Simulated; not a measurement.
SiOs, 2 atoms in the cell. The typed cell holds 2 atoms: a = 2.938 Å, b = 2.938 Å, c = 2.938 Å, α = 90.00°, β = 90.00°, γ = 90.00°. The cell comes from a database or a generator and needn't be the stable form of this composition. The cell isn't the ideal one: atoms moved at random, drawn with an rms of 0.02 Å.

- Program: an electronic-structure code
- Task: band structure
- Functional: LDA
- Potentials or basis: built-in PAW
- Cutoff: 420 eV
- Density cutoff: 1680 eV
- k mesh: 7 × 7 × 7
- Occupations: methfessel-paxton, width 0.1 eV
- Spin: spin-orbit coupling, no magnetisation
- Path: [["G", "X", "M", "G", "R", "X"], ["M", "R"]]
- Points for each segment of the path: 14

Potentials or basis: built-in PAW.

Command:

```bash
$ dft run input.yaml --threads 1 --pin off --max-ram 2560MiB --backend cpu --events-out ev --progress --plain --runs-dir out
```

Hardware: 1 thread of AMD EPYC 7B13 (Zen 3), on a shared host.

How long does it take, and how much memory?

Wall time 27 s on 1 thread of AMD EPYC 7B13 (Zen 3), on a shared host, peak memory 0.49 GiB. Counts: scf iterations 8, plane waves 485, k points 172, bands 26.
